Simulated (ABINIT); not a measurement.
Here is an ABINIT 10.8.3 (patched build) calculation.

Contents of run.abi:

```
ndtset 2

pp_dirpath "./"
pseudos "Ta.GGA_PBE-JTH.xml, N.GGA_PBE-JTH.xml"

acell 3.1272829774 3.1272829774 3.1272829774 Angstrom
rprim
     0.0000000000     0.7071067812     0.7071067812
     0.7071067812     0.0000000000     0.7071067812
     0.7071067812     0.7071067812     0.0000000000
ntypat 2
znucl 73 7
natom 2
typat 1 2
xred
     0.5000000000     0.5000000000     0.5000000000
     0.0000000000     0.0000000000     0.0000000000

ecut 680.284656 eV
pawecutdg 47.0

ixc 23

occopt 3
tsmear 0.00183747

nspinor 2
nspden 1
pawspnorb 1

nstep 100

iomode 3
prtwf 0
prteig 0
prtebands 0
enunit 1
prtden1 1

kptopt1 4
ngkpt1 10 10 10
nshiftk1 1
shiftk1 0.0 0.0 0.0
nband1 26
tolvrs1 1.0e-9

iscf2 -2
getden2 1
nband2 34
nbdbuf2 2
tolwfr2 1.0e-12
kptopt2 -9
ndivsm2 5
prteig2 1
kptbounds2
     0.0000000000     0.0000000000     0.0000000000
     0.5000000000     0.0000000000     0.5000000000
     0.5000000000     0.2500000000     0.7500000000
     0.3750000000     0.3750000000     0.7500000000
     0.0000000000     0.0000000000     0.0000000000
     0.5000000000     0.5000000000     0.5000000000
     0.6250000000     0.2500000000     0.6250000000
     0.5000000000     0.2500000000     0.7500000000
     0.5000000000     0.5000000000     0.5000000000
     0.3750000000     0.3750000000     0.7500000000
```

Potentials or basis: JTH PAW PBE v2.0.

Command:

```sh
$ abinit run.abi > log 2>&1
```

**Question.** What does it give for the band gap on the k mesh?

**Answer.** None (metal or under the smearing width).

Levels at the corners of the path, in eV from the Fermi level:
```
point  band 16  band 17  band 18  band 19  band 20  band 21
    Γ    -3.68    -2.24    -2.24    -2.24    -2.24    -1.87
    X    -4.67    -4.36    -4.36     1.98     1.98     3.10
    W    -6.42    -0.28    -0.28    -0.13    -0.13     3.26
    K    -6.03    -2.21    -2.21     2.22     2.22     2.57
    Γ    -3.68    -2.24    -2.24    -2.24    -2.24    -1.87
    L    -7.41     1.67     1.67     1.73     1.73     2.14
    U    -6.03    -2.21    -2.21     2.22     2.22     2.57
    W    -6.42    -0.28    -0.28    -0.13    -0.13     3.26
    L    -7.41     1.67     1.67     1.73     1.73     2.14
    K    -6.03    -2.21    -2.21     2.22     2.22     2.57
```

Timing: the WC band structure with spin-orbit coupling behind this (2 atoms in its input) took 4.8 min on one thread of Arm Neoverse V2. The host was shared with other jobs, which can slow a run.
